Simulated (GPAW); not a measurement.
Crystal: TePd.

```
Te Pd
1.0
     4.15210    0.00000    0.00000
    -2.07605    3.59582    0.00000
     0.00000    0.00000    5.67190
Te Pd
2 2
Direct
  0.66667 0.33333 0.75000
  0.33333 0.66667 0.25000
  0.00000 0.00000 0.50000
  0.00000 0.00000 0.00000
```

| Property | Result |
| --- | --- |
| Program | GPAW 26.7.0 |
| Task | relaxation of cell and atoms |
| Functional | PBEsol |
| Dispersion | D4 |
| Potentials or basis | PAW data sets generated in the run's folder for this functional |
| Cutoff | 600 eV |
| Basis | pw |
| k mesh | 5 × 5 × 3 |
| Occupations | fermi-dirac, width 0.05 eV |
| Spin | no spin polarisation |

At the start: pressure -3.5 GPa; volume 21.17 Å³/atom.

Q: Where does the relaxation end?

A: Over 8 steps the energy falls by 7.6 meV/atom and the volume is 20.55 Å³/atom (-2.9 %); space group P6_3/mmc (No. 194, to 0.05 Å).

The path:
```csv
step,energy change (eV),largest force (eV/Å),pressure (GPa),volume (Å³)
1,0.0000,0.0000,-3.49,84.68
2,-0.0086,0.0000,-2.96,84.27
3,-0.0296,0.0000,0.20,82.02
4,-0.0297,0.0000,0.04,82.12
5,-0.0298,0.0000,-0.07,82.20
6,-0.0302,0.0000,-0.22,82.29
7,-0.0305,0.0000,-0.20,82.28
8,-0.0306,0.0000,-0.07,82.19
```

Final structure:
```cif
data_structure
_symmetry_space_group_name_H-M 'P 1'
_symmetry_Int_Tables_number 1
_cell_length_a 4.1259
_cell_length_b 4.1259
_cell_length_c 5.5752
_cell_angle_alpha 90.000
_cell_angle_beta 90.000
_cell_angle_gamma 120.000
_cell_volume 82.19
loop_
_atom_site_label
_atom_site_type_symbol
_atom_site_fract_x
_atom_site_fract_y
_atom_site_fract_z
_atom_site_occupancy
Te1 Te 0.66667 0.33333 0.75000 1
Te2 Te 0.33333 0.66667 0.25000 1
Pd1 Pd 0.00000 0.00000 0.50000 1
Pd2 Pd 0.00000 0.00000 0.00000 1
```

Caveat: the k mesh is coarse (spacing up to 0.37 Å⁻¹), so the values aren't converged; the real-space grid changes only in steps as the cell moves; pairwise dispersion overbinds metals, which lowers pressure and volume.

Cost: the PBEsol+D4 cell relaxation behind this (4 atoms in its input) took 11 min on one thread of Intel Xeon at 2.5 GHz (Skylake/Cascade Lake). The host was shared with other jobs.
